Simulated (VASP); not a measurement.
YAs: single point with LDA

YAs:

```
Y As
1.0
     0.00000    2.90500    2.90500
     2.90500    0.00000    2.90500
     2.90500    2.90500    0.00000
Y As
1 1
Cartesian
  2.9050 2.9050 2.9050
  0.0000 0.0000 0.0000
```

| Quantity | Value |
| --- | --- |
| Program | VASP 6.6.1 |
| Task | single point |
| Functional | LDA |
| Potentials or basis | VASP PAW LDA potentials, release 64 (Y_sv_GW, As_GW) |
| Cutoff | 550 eV |
| k mesh | 8 × 8 × 8 |
| Occupations | gaussian, width 0.05 eV |
| Spin | no spin polarisation |

| Property | Result |
| --- | --- |
| Pressure | -4.6 GPa |
| Band gap on the k mesh | none (metal or under the smearing width) |

Levels at points of the mesh, in eV from the Fermi level:
| k point | band 6 | band 7 | band 8 | band 9 | band 10 | band 11 |
| --- | --- | --- | --- | --- | --- | --- |
| (0.00, 0.00, 0.00) | 0.63 | 0.63 | 0.63 | 1.46 | 1.46 | 1.46 |
| (0.50, 0.00, 0.00) | -4.19 | -1.87 | -1.87 | 3.74 | 3.74 | 3.84 |
| (0.50, 0.50, 0.00) | -2.62 | -0.58 | -0.58 | -0.35 | 3.27 | 4.23 |

Wall time 20 s on 1 thread of Intel(R) Xeon(R) 6975P-C (Granite Rapids) (shared host), peak memory 0.17 GiB.
